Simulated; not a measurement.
# TlBr (Pm-3m) in the unnamed code: convergence with ecutfock ratio

Aim: find how far ecutfock ratio must go before the results for TlBr settle, at HSE06. This setting moves, with any that are tied to it; all else stays.

Program: the unnamed code. These are calculated values, not measurements. Logs are shortened: lines on timing, memory, paths and dates and some standing lists are left out, and cuts for length are marked.

## Step 1: The structure

Symmetry: Pm-3m, No. 221, cubic system. The conventional cell has a = 3.980 Å, b = 3.980 Å, c = 3.980 Å, α = 90.00°, β = 90.00°, γ = 90.00°. Tl (site symmetry m-3m) has 8 Br at 3.45 Å as nearest neighbours. Br (site symmetry m-3m) has 8 Tl at 3.45 Å as nearest neighbours.

## Step 2: With ecutfock ratio 1

File input.yaml:

```yaml
crystal:
  lattice:
    - [3.98, 0.0, 0.0]
    - [0.0, 3.98, 0.0]
    - [0.0, 0.0, 3.98]
  atoms:
    - { symbol: Tl, position: [0.0, 0.0, 0.0] }
    - { symbol: Br, position: [0.5, 0.5, 0.5] }
hamiltonian:
  xc: hse06
  pseudopotentials: { kind: nc }
kpoints:
  mp_grid: { grid: [4, 4, 4] }
scf:
  occupations: { method: fermi_dirac, width: 0.05 }
  exx: { ecutfock_ratio: 1 }
output:
  forces: true
  stress: true
  eigenvalues: true
```

Potentials or basis: unnamed-code NC.

Run with:

```console
$ dft run input.yaml --threads 2 --pin off --max-ram 5632MiB --backend cpu --events-out ev --progress --plain --runs-dir out
```

Log:

```text
Warning: output.stress: scf.convergence.dr2_threshold = 1e-7 eV (the SCF's general default) is looser than the 2e-10 eV advised for a printed stress (1e-10 eV for each atom of the cell: 2). What an SCF threshold leaves in a stress goes as its square root, and in the free energy as the threshold itself, and one threshold admits the most on a small cell: of the crystals measured, under no hybrid functional and no lock of the moments, on runs that ended without the residual-converged pass, on stresses that held no estimate of that error, the worst erred by over 100 MPa in a component at 1e-7 eV an atom and by under 5 at 1e-10. Set scf.convergence.dr2_threshold to 2e-10 eV or tighter. The threshold is an SCF's pass mark: one that does not reach it within its budget of iterations ends unconverged, or closes short of it on a stop that the run arms, and scf.convergence.dr2_threshold's page says what that costs each kind of run
Warning: output.stress: scf.exx.energy_threshold = 1e-6 eV is looser than the 2e-8 eV advised for a stress under a hybrid functional (1e-8 eV for each atom of the cell: 2). Every SCF of the exchange loop can meet its threshold on dr2 while the loop round them stops early: no threshold on dr2 bounds what that leaves in the stress. Set scf.exx.energy_threshold to 2e-8 eV or tighter. The threshold is the loop's pass mark: a loop that does not reach it within its budget of cycles ends unconverged, and scf.exx.energy_threshold's page has the law
settings of this run that can trade accuracy for cost: scf.exx.ecutfock_ratio: 1 (norm-conserving) | under the files' recommended ratio and basis.ecutrho_ratio (paw). Do not mix this run's numbers with those of runs without the same settings; the input reference describes each key
Warning: RAYON_NUM_THREADS=2 ignored (pool sized by the plan → 2); use --threads N
Engine: dft, x86_64-unknown-linux-gnu
Pseudopotentials: kind: nc
Pseudopotential: Tl, nc, valence charge 13, recommended cutoff 820 eV (normal), Tl.nc.paw
Pseudopotential: Br, nc, valence charge 7, recommended cutoff 625.861884 eV (normal), Br.nc.paw
Functional definition: HSE06
  parameter a = 0.25
  parameter omega = 0.11/bohr
  exchange = pbe_x - a*pbe_x_sr(omega) + a*exact_x_sr(omega)
  correlation = pbe_c
Crystal: 2 atoms, lattice volume = 63.045 Å³
Basis set: ecut = 820 eV, 3407 PW (Γ), exchange–correlation on 80×80×80 points (8 copies of the dense FFT grid, shifted against one another)
Bands: 14, of which v1, the nominal top of the filled ones, is band 10 counted from 1 (9 counted from 0)
Symmetry: 48 space group operations
Space group: Pm-3m (ITA 221), of the structure as read, at distance tolerance 4.0e-5 Å
k-points: 10 of 64
Non-local potential: Tl, projectors of the file, l = 0: 3, l = 1: 3, l = 2: 2, l = 3: 1
Non-local potential: Br, projectors of the file, l = 0: 2, l = 1: 2, l = 2: 2
Initial density: superposition of atomic densities (chi_scale 0.1, normalization cell, long waves kept (reshape's long-wave potential 0.00 eV rms))
Initial wavefunctions: pseudopotential atomic-orbital guess
Functional: x = pbe(κ = 0.804, μ = 0.2195149727645171), c = pbe(β = 0.06672455060314922), warm-up for x = pbe(κ = 0.804, μ = 0.2195149727645171) + 0.25 (exact − pbe) at short range (hse, ω = 0.20786987370883472 Å⁻¹), c = pbe(β = 0.06672455060314922); HSE06 as pw.x's `hse` composes it (authors' and Libxc's form: `xc: wpbeh`)
SCF iter   1: F=—  HF=-2530.238574 eV  |F-HF|=—  |Δ(HF+E_count)|=         —  Δρ=2.98e-2  dr2=1.02e0  ethr=1.00e-1  ⟨swp⟩=7.0  Hψ=448  notcnv=0
preconditioner: auto → none  [insulator: Δε(μ)=1.405 eV  Ē_g=13.625 eV  σ=0.050 eV  W_gap=1.00  n_scr=18 (ndim 8)  ℏωp=20.9 eV  f_vac=0.000  D(μ)=0.00/eV (n_scr^D=0)]
iter 2 solved again at ethr=3.79e-4 eV; its pass at ethr=5.09e-3 eV (dr2=7.58e-2 eV) is discarded
SCF iter   2: F=—  HF=-2529.877649 eV  |F-HF|=—  |Δ(HF+E_count)|=   3.61e-1  Δρ=8.38e-3  dr2=7.60e-2  ethr=3.79e-4  ⟨swp⟩=2.5  Hψ=692  notcnv=0  defer=2
SCF iter   3: F=—  HF=-2529.856627 eV  |F-HF|=—  |Δ(HF+E_count)|=   2.10e-2  Δρ=3.26e-3  dr2=4.67e-3  ethr=3.79e-4  ⟨swp⟩=3.2  Hψ=341  notcnv=0  defer=1
SCF iter   4: F=-2529.857579 eV  HF=-2529.857435 eV  |F-HF|=1.44e-4  |Δ(HF+E_count)|=   8.08e-4  Δρ=7.71e-4  dr2=2.77e-4  ethr=2.34e-5  ⟨swp⟩=2.2  Hψ=258  notcnv=0  defer=1
SCF 1 stopped early in 4 iterations: F = -2529.857579 eV  dr2 = 2.77e-4
Initial density: handed on by an earlier stage of this run
Initial wavefunctions: those handed on with the density
Functional: x = pbe(κ = 0.804, μ = 0.2195149727645171) + 0.25 (exact − pbe) at short range (hse, ω = 0.20786987370883472 Å⁻¹), c = pbe(β = 0.06672455060314922); HSE06 as pw.x's `hse` composes it (authors' and Libxc's form: `xc: wpbeh`)
Exchange kernel: α = 0.2500, screened, ω = 0.2079 Å⁻¹, Wigner–Seitz truncation, v(0) = 1034.3514 eV·Å³, q-mesh 4×4×4, nearest image of the exchange supercell L = 15.92 Å, pair-density grid 20×20×20, exact exchange by density-matrix convolution
Frozen-core exchange: scaled_semilocal
SCF iter   1: F=—  HF=-2326.178489 eV  |F-HF|=—  |Δ(HF+E_count)|=         —  Δρ=3.28e-2  dr2=6.10e-1  ethr=1.38e-5  ⟨swp⟩=6.4  Hψ=675  notcnv=0
preconditioner: auto → none  [insulator: Δε(μ)=2.409 eV  Ē_g=13.737 eV  σ=0.050 eV  W_gap=1.00  n_scr=18 (ndim 8)  ℏωp=20.9 eV  f_vac=0.000  D(μ)=0.00/eV (n_scr^D=0)]
SCF iter   2: F=—  HF=-2325.917340 eV  |F-HF|=—  |Δ(HF+E_count)|=   2.61e-1  Δρ=5.80e-3  dr2=1.43e-2  ethr=1.38e-5  ⟨swp⟩=5.1  Hψ=566  notcnv=0
SCF iter   3: F=—  HF=-2325.933172 eV  |F-HF|=—  |Δ(HF+E_count)|=   1.58e-2  Δρ=3.60e-3  dr2=3.85e-3  ethr=1.38e-5  ⟨swp⟩=3.6  Hψ=359  notcnv=0
SCF iter   4: F=—  HF=-2325.932029 eV  |F-HF|=—  |Δ(HF+E_count)|=   1.14e-3  Δρ=1.30e-3  dr2=6.11e-4  ethr=1.38e-5  ⟨swp⟩=3.0  Hψ=312  notcnv=0
SCF iter   5: F=—  HF=-2325.931947 eV  |F-HF|=—  |Δ(HF+E_count)|=   8.25e-5  Δρ=5.83e-5  dr2=3.49e-5  ethr=2.82e-6  ⟨swp⟩=2.0  Hψ=249  notcnv=0
SCF iter   6: F=—  HF=-2325.932186 eV  |F-HF|=—  |Δ(HF+E_count)|=   2.39e-4  Δρ=1.97e-4  dr2=4.39e-5  ethr=5.87e-9  ⟨swp⟩=4.6  Hψ=474  notcnv=0
SCF iter   7: F=-2325.932169 eV  HF=-2325.932169 eV  |F-HF|=2.48e-7  |Δ(HF+E_count)|=   1.67e-5  Δρ=1.70e-5  dr2=1.21e-6  ethr=5.87e-9  ⟨swp⟩=4.0  Hψ=333  notcnv=0
SCF 2 stopped early in 7 iterations: F = -2325.932169 eV  dr2 = 1.21e-6
hybrid outer 1: dexx = +2.234e-2 eV, tail = 5.57e-5 eV
Exchange kernel: α = 0.2500, screened, ω = 0.2079 Å⁻¹, Wigner–Seitz truncation, v(0) = 1034.3514 eV·Å³, q-mesh 4×4×4, nearest image of the exchange supercell L = 15.92 Å, pair-density grid 20×20×20, exact exchange by density-matrix convolution
Frozen-core exchange: scaled_semilocal
SCF iter   1: F=—  HF=-2325.934237 eV  |F-HF|=—  |Δ(HF+E_count)|=         —  Δρ=2.10e-4  dr2=1.24e-5  ethr=1.39e-6  ⟨swp⟩=3.8  Hψ=340  notcnv=0
preconditioner: auto → none  [insulator: Δε(μ)=2.527 eV  Ē_g=14.274 eV  σ=0.050 eV  W_gap=1.00  n_scr=18 (ndim 8)  ℏωp=20.9 eV  f_vac=0.000  D(μ)=0.00/eV (n_scr^D=0)]
SCF iter   2: F=—  HF=-2325.934231 eV  |F-HF|=—  |Δ(HF+E_count)|=   5.97e-6  Δρ=4.03e-5  dr2=1.02e-6  ethr=5.89e-8  ⟨swp⟩=3.0  Hψ=293  notcnv=0
SCF iter   3: F=—  HF=-2325.934231 eV  |F-HF|=—  |Δ(HF+E_count)|=   1.81e-8  Δρ=5.89e-6  dr2=1.69e-8  ethr=4.76e-9  ⟨swp⟩=3.6  Hψ=272  notcnv=0
SCF iter   4: F=—  HF=-2325.934231 eV  |F-HF|=—  |Δ(HF+E_count)|=   4.04e-8  Δρ=3.47e-6  dr2=1.57e-8  ethr=5.09e-11  ⟨swp⟩=3.8  Hψ=412  notcnv=0  defer=1
SCF iter   5: F=-2325.934231 eV  HF=-2325.934231 eV  |F-HF|=1.14e-11  |Δ(HF+E_count)|=   4.94e-9  Δρ=5.44e-7  dr2=2.05e-10  ethr=5.09e-11  ⟨swp⟩=3.0  Hψ=282  notcnv=0
SCF 3 converged in 5 iterations: F = -2325.934231 eV  dr2 = 2.05e-10
  Residual-converged pass: ⟨swp⟩=3.9  Hψ=306  notcnv=0  max |occ|·‖R‖ = 2.3e-6 eV (tolerance 2.4e-6 eV)  dr2=2.00e-10  max |Δocc| = 2.2e-21
hybrid outer 2: dexx = +1.059e-6 eV, tail = 1.79e-8 eV, Δε = 1.04e-3 eV (about 1.64e-5 eV left of the loop's levels)
hybrid SCF converged: 2 outer / 12 inner (+4 warm-up), last move |dexx| = 1.06e-6 eV, tail = 1.79e-8 eV
Stability not checked: this state was not tested for a lower state beside it, because the functional holds exact exchange (a hybrid, or Hartree-Fock), whose exchange loop this test does not read (fock_operator; see scf.lower_state_search)
Free energy (F): -2325.934232 eV
Frozen-core exchange: scaled_semilocal
Harris-Foulkes:  -2325.934232 eV  (|F-HF|=1.14e-11)
Internal energy: -2325.934232 eV  (E = F + TS)
E sigma→0 (E₀):  -2325.934232 eV
Fermi energy:    6.268527 eV
--- Per-component energies (eV) ---
  E_band       = -51.648610
  E_kinetic    = 972.168611
  E_local      = -1267.188269  (includes V_loc(G=0)·N_el)
  E_nonlocal   = -106.986476
  E_hartree    = 370.282849
  E_xc         = -870.478504
  E_vxc        = -308.643746  (∫ρ·V_xc dr)
  E_exx        = -40.781813  (= α·E_x^exact, valence–valence)
  E_ewald      = -1382.950630
  E_smearing   = -0.000000  (= −TS)
  E_closure    = -0.000000  (closes the sum)
  Σ components = -2325.934232   (vs F -2325.934232, Δ=4.55e-13)
--- Forces (eV/Å), atoms counted from 1 ---
  atom   1  Tl    -0.00000000     0.00000000     0.00000000
  atom   2  Br     0.00000000    -0.00000000     0.00000000
  max |Σ_I F_I| component: 1.28e-30 eV/Å
--- Stress (GPa, compression-positive) ---
        1.238867       0.000000       0.000000
        0.000000       1.238867       0.000000
        0.000000       0.000000       1.238867
  P = ⅓ Tr σ = 1.2389 GPa (12.389 kbar)
--- Band table (eV; the first three rows and the last of 10) ---
  k-point 0: bands = ["-9.9546", "-5.3732", "-5.3732", "-5.1700", "-5.1700", "-5.1700", "0.1268", "3.3920", "3.3920", "3.3920", "12.8311", "12.8311", "13.2900", "13.2900"]
  k-point 1: bands = ["-9.8182", "-5.3667", "-5.2976", "-5.2095", "-5.2095", "-5.1667", "-0.5034", "3.6555", "3.6555", "3.9580", "9.8851", "12.4427", "12.4427", "13.2019"]
  k-point 2: bands = ["-9.6714", "-5.3602", "-5.2482", "-5.2482", "-5.2290", "-5.1633", "-1.0617", "3.9480", "3.9480", "5.0049", "7.5327", "11.6362", "11.6362", "13.7975"]
  k-point 9: bands = ["-9.3141", "-5.3469", "-5.3469", "-5.3469", "-5.0946", "-5.0946", "2.1948", "2.7369", "2.7369", "2.7369", "7.7588", "7.7588", "7.7588", "19.0487"]
settings of this run that can trade accuracy for cost: scf.exx.ecutfock_ratio: 1 (norm-conserving) | under the files' recommended ratio and basis.ecutrho_ratio (paw). Do not mix this run's numbers with those of runs without the same settings; the input reference describes each key
```

It took 59 s on 2 threads of Intel Xeon at 2.50GHz (Skylake/Cascade Lake), shared host; peak memory 1.3 GiB.

Results:

```yaml
Free_energy: -2325.9342 eV
Pressure: 1.2 GPa
Band_gap_on_the_k_mesh: 2.53 eV, direct
```

## Step 3: With ecutfock ratio 2

input.yaml, as its differences from that of step 2:

```diff
@@ -15,3 +15,3 @@
   occupations: { method: fermi_dirac, width: 0.05 }
-  exx: { ecutfock_ratio: 1 }
+  exx: { ecutfock_ratio: 2 }
 output:
```

Potentials or basis: unnamed-code NC.

Run with:

```console
$ dft run input.yaml --threads 2 --pin off --max-ram 5632MiB --backend cpu --events-out ev --progress --plain --runs-dir out
```

Run time: 58 s. Hardware: 2 threads of Intel Xeon at 2.50GHz (Skylake/Cascade Lake), shared host; peak memory 1.3 GiB.

Results:

| Item | Value |
| --- | --- |
| Free energy | -2325.9337 eV |
| Pressure | 1.2 GPa |
| Band gap on the k mesh | 2.53 eV, direct |

## Step 4: With ecutfock ratio 3

input.yaml, as its differences from that of step 3:

```diff
@@ -15,3 +15,3 @@
   occupations: { method: fermi_dirac, width: 0.05 }
-  exx: { ecutfock_ratio: 2 }
+  exx: { ecutfock_ratio: 3 }
 output:
```

Run with:

```console
$ dft run input.yaml --threads 2 --pin off --max-ram 5632MiB --backend cpu --events-out ev --progress --plain --runs-dir out
```

Wall time 72 s (2 threads of Intel Xeon at 2.50GHz (Skylake/Cascade Lake), shared host); peak memory 1.4 GiB.

It converged, with:

```
Free energy            : -2325.9337 eV
Pressure               : 1.2 GPa
Band gap on the k mesh : 2.53 eV, direct
```

## Step 5: With ecutfock ratio 4

input.yaml, as its differences from that of step 4:

```diff
@@ -15,3 +15,3 @@
   occupations: { method: fermi_dirac, width: 0.05 }
-  exx: { ecutfock_ratio: 3 }
+  exx: { ecutfock_ratio: 4 }
 output:
```

Run with:

```console
$ dft run input.yaml --threads 2 --pin off --max-ram 5632MiB --backend cpu --events-out ev --progress --plain --runs-dir out
```

It took 65 s on 2 threads of Intel Xeon at 2.50GHz (Skylake/Cascade Lake), shared host; peak memory 1.4 GiB.

It converged, with:

- Free energy: -2325.9337 eV
- Pressure: 1.2 GPa
- Band gap on the k mesh: 2.53 eV, direct

## Step 6: Summary

```
ecutfock ratio  energy less the tightest run, at zero smearing (meV/atom)  SCF cycles  CPU time (s)  peak memory (GiB)
             1                                                      -0.27          16           110                1.3
             2                                                       0.00          16           110                1.3
             3                                                       0.00          16           140                1.4
             4                                                       0.00          16           120                1.4
```

Against the tightest run, the energy stays within 1 meV/atom from 1 on. The tightest run that finished is the yardstick and may itself not be fully converged.

Caveats: the potentials were made for another functional, which shifts forces and pressure; spin-orbit coupling is left out, which as a rule narrows the gap of such compounds by several tenths of an eV; the thresholds are loose for stress.
